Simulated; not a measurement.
## SiO2: band structure with r2SCAN

SiO2:

```
Si O
1.0
     4.23317    0.00000    0.00000
     0.00000    4.23317    0.00000
     0.00000    0.00000    2.69349
Si O
2 4
Direct
  0.00000 0.00000 0.00000
  0.50000 0.50000 0.50000
  0.80684 0.19316 0.50000
  0.30684 0.30684 0.00000
  0.19316 0.80684 0.50000
  0.69316 0.69316 0.00000
```

The cell comes from a database or a generator and needn't be the stable form of this composition.

```yaml
Program: an electronic-structure code
Task: band structure
Functional: r2SCAN
Potentials_or_basis: built-in PAW
Cutoff: "500 eV (not typed: the program's choice for these potentials)"
k_mesh: 6 × 6 × 10
Occupations: fermi-dirac, width 0.05 eV
Spin: no spin polarisation
Path: "[[\"G\", \"X\", \"M\", \"G\", \"Z\", \"R\", \"A\", \"Z\"], [\"X\", \"R\"], [\"M\", \"A\"]]"
Points_for_each_segment_of_the_path: 14
```

| Quantity | Value |
| --- | --- |
| Pressure | -9.6 GPa |
| Largest force | 0.099 eV/Å |
| Band gap on the k mesh | 5.97 eV, direct |
| Band gap along the path | 5.97 eV, direct |

Forces on the atoms (eV/Å):
```
Si   0.000  0.000  0.000
Si   0.000  0.000  0.000
O    0.070 -0.070  0.000
O    0.070  0.070  0.000
O   -0.070  0.070  0.000
O   -0.070 -0.070  0.000
```

Stress tensor (GPa, compression positive):
```
 -8.98   0.00   0.00
  0.00  -8.98   0.00
  0.00   0.00 -10.88
```

Levels at the corners of the path, in eV from the valence-band top:
```tsv
point	band 14	band 15	band 16	band 17	band 18	band 19
Γ	-0.85	-0.85	0.00	5.97	7.54	9.27
X	-2.63	-1.05	-1.05	8.28	8.28	9.86
M	-2.56	-2.21	-2.21	8.01	8.01	10.78
Γ	-0.85	-0.85	0.00	5.97	7.54	9.27
Z	-2.93	-2.60	-2.60	9.73	9.73	13.44
R	-2.22	-1.71	-1.71	9.50	9.50	10.54
A	-1.74	-1.52	-1.52	7.83	7.83	11.73
Z	-2.93	-2.60	-2.60	9.73	9.73	13.44
X	-2.63	-1.05	-1.05	8.28	8.28	9.86
R	-2.22	-1.71	-1.71	9.50	9.50	10.54
M	-2.56	-2.21	-2.21	8.01	8.01	10.78
A	-1.74	-1.52	-1.52	7.83	7.83	11.73
```

Run time: 11 s on 2 threads of Arm Neoverse V1, on a shared host, peak memory 0.45 GiB.

Caveat: the PAW data sets come from PBE, with cores solved anew for the run's functional, which leaves a small shift of forces and pressure. r2SCAN opens gaps a little over a GGA but as a rule still falls short of measured ones.
